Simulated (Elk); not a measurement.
Runs of Elk 11.2.3 (patched build) on Mg. The structure is cubic, space group Fm-3m (No. 225). The conventional cell has a = 4.489 Å, b = 4.489 Å, c = 4.489 Å, α = 90.00°, β = 90.00°, γ = 90.00°. Around Mg (site symmetry m-3m) lie 12 Mg at 3.17 Å. This isn't the form of Mg at room conditions, which is hcp.

```tsv
task	level	potentials or basis	cell	k mesh	smearing	local orbitals added to the species files	gmaxvr	lmaxapw	lmaxo	nrmtscf	rgkmax	gap on the mesh (eV)	V0 of scaled cells (Å³/atom)	B0 (GPa)
equation of state	revPBE+D3(BJ)	APW+lo converged	as given	10 × 10 × 10	fermi-dirac 0.05 eV	["Mg d"]	20	10	8	1.5	10	-	(b)	(a)
equation of state	revPBE+D3	APW+lo converged	as given	10 × 10 × 10	fermi-dirac 0.05 eV	["Mg d"]	20	10	8	1.5	10	-	22.97	28
equation of state	revPBE	APW+lo converged	as given	10 × 10 × 10	fermi-dirac 0.05 eV	["Mg d"]	20	10	8	1.5	10	-	23.69	34
optical spectrum	PBE	highq	cell strained at random at fixed volume	9 × 9 × 9	fermi-dirac 0.1 eV	-	-	-	-	-	-	none	-	-
density of states	TPSS	APW+lo light	as given	10 × 10 × 10	fermi-dirac 0.027211 eV	["Mg d"]	12	-	7	-	7	none	-	-
```

Alike in all rows: no spin polarisation.

**Question.** Fill in the values left out.

**Answer.** (a) 41; (b) 21.34.

Caveats: the basis isn't converged for spectra (some runs); spectra need much finer meshes, so this one isn't converged (some runs); independent-particle spectra lack excitons (some runs); the intraband (Drude) part of a metal's response may be missing (some runs); this program builds an approximate local potential for meta-GGAs, so gaps lie well below those of generalised Kohn-Sham codes, and volumes and moduli can be off by 1 to 2 % and 10 % (some runs); the basis is light, so values aren't converged (some runs).

A gap of «none» marks a metal or a gap under the smearing width.

Time and hardware: 3 timed runs behind this took 39 to 60 s of wall time each, on 4 threads of Arm Neoverse N1 or Intel Xeon Platinum 8488C (Sapphire Rapids). Among them: revPBE+D3(BJ) equation of state, 56 s. Launch command of the longest: `OMP_NUM_THREADS=4 elk`. The hosts were shared with other jobs, which can slow a run.
